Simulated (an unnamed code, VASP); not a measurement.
# One calculation of MgS, two programs

```xyz
4
Lattice="4.3516 0.0000 0.0000 -2.1758 3.7686 0.0000 0.0000 0.0000 6.3588" Properties=species:S:1:pos:R:3 pbc="T T T"
Mg    2.1758    1.2562    3.3007
Mg    0.0000    2.5124    6.4801
S     0.0000    2.5124    2.2632
S     2.1758    1.2562    5.4426
```

Alike in both runs: task single point; functional PBE; k mesh 6 × 6 × 4; occupations gaussian, width 0.02 eV; no spin polarisation.

|  | VASP | unnamed code |
| --- | --- | --- |
| version | VASP 6.6.1 | unnamed code |
| potentials or method | VASP PAW PBE potentials, release 64 (Mg, S) | scalar-relativistic, plane waves, PAW |
| plane-wave cutoff (eV) | 520 | 420 |
| valence electrons in the cell | 16 | 32 |

```tsv
	VASP	unnamed code	unnamed code less VASP
gap on the k mesh at the Fermi level (eV)	2.83	2.84	+0.009
least direct gap on the mesh (eV)	2.83	2.84	+0.009
pressure (GPa)	0.0	0.0	+0.08
largest component of the traceless stress (GPa)	14.69	14.62	-0.071
rms of the force components (eV/Å)	1.895	1.888	-0.0075
```

Atom by atom the forces differ by 0.008 eV/Å (rms over components). The two sets of potentials don't hold the same shells in valence.

Caveats: forces of over 1 eV/Å show positions far from the minimum, so gaps and moduli don't describe the material at rest.

How long it took:

|  | VASP | unnamed code |
| --- | --- | --- |
| wall time | not given | 6.7 s |
| run on | 1 core | 1 thread |
| processor | Intel Xeon Platinum 8488C (Sapphire Rapids) | not recorded |
| launch command | `mpirun -np 1 vasp_std > vasp.out` | `dft run input.yaml --threads 1 --pin off --max-ram 1331MiB --backend cpu --events-out ev --progress --plain --runs-dir out` |

Each run was timed once on a host shared with other jobs, which can slow it. A run may also have computed things that aren't shown. The unnamed code was a development build. These times show the scale of the cost.
